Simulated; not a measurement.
## Where the states of HBr lie

```cif
data_structure
_symmetry_space_group_name_H-M 'Cmc2_1'
_symmetry_Int_Tables_number 36
_cell_length_a 6.1200
_cell_length_b 5.4400
_cell_length_c 5.6140
_cell_angle_alpha 90.000
_cell_angle_beta 90.000
_cell_angle_gamma 90.000
_cell_volume 186.91
loop_
_atom_site_label
_atom_site_type_symbol
_atom_site_symmetry_multiplicity
_atom_site_Wyckoff_symbol
_atom_site_fract_x
_atom_site_fract_y
_atom_site_fract_z
_atom_site_occupancy
H1 H 4 a 0.50000 0.42500 0.17900 1
Br1 Br 4 a 0.50000 0.25000 0.00000 1
```

The runs use the primitive cell with vectors (3.060, -2.720, 0.000), (3.060, 2.720, 0.000), (0.000, 0.000, 5.614) Å, to which the k mesh refers.

The cell comes from COD entry 1538548, which wasn't checked; take it as a given geometry.

Level of theory: DFT, PBE, all-electron LAPW, scalar-relativistic.

Settings: a Γ-centred 6×6×4 k mesh, Fermi–Dirac smearing of 0.02 eV, basis error target 0.5 meV/atom, no spin polarisation.

Problem. Which of the resolved shells contributes most in the top eV of the valence band?

Solution. Br 4p, with 99 % of all states there; H 1s follows with 0 %.

Problem. Tabulate the density of states.

Solution. States per eV and cell, averaged over 0.4 eV, from -5.0 to 0.0 eV, with energies (bin centres) from the valence-band top; empty bins are left out. The partial columns, the largest 3 alone, are projections on Löwdin-orthogonalised atomic shells (those that the program's projection atoms carry: the occupied ones and, for some elements, an empty d or f shell; other empty shells have no column), summed over atoms of an element. Weights on diffuse s and p shells depend on that basis and aren't pure angular character.
```csv
E (eV),total,Br 4p,H 1s,Br 4s
-4.9,2.49,1.54,0.71,0.18
-4.5,6.49,4.13,1.60,0.61
-4.1,1.01,0.67,0.20,0.11
-1.7,0.63,0.63,0.00,0.00
-1.3,4.52,4.46,0.03,0.01
-0.9,6.59,6.52,0.03,0.01
-0.5,7.37,7.33,0.01,0.00
-0.1,0.90,0.89,0.00,0.00
```

Timing: the run behind this (4 atoms in its input) took 3.7 min of wall time on one thread (processor not recorded). The program was a development build.
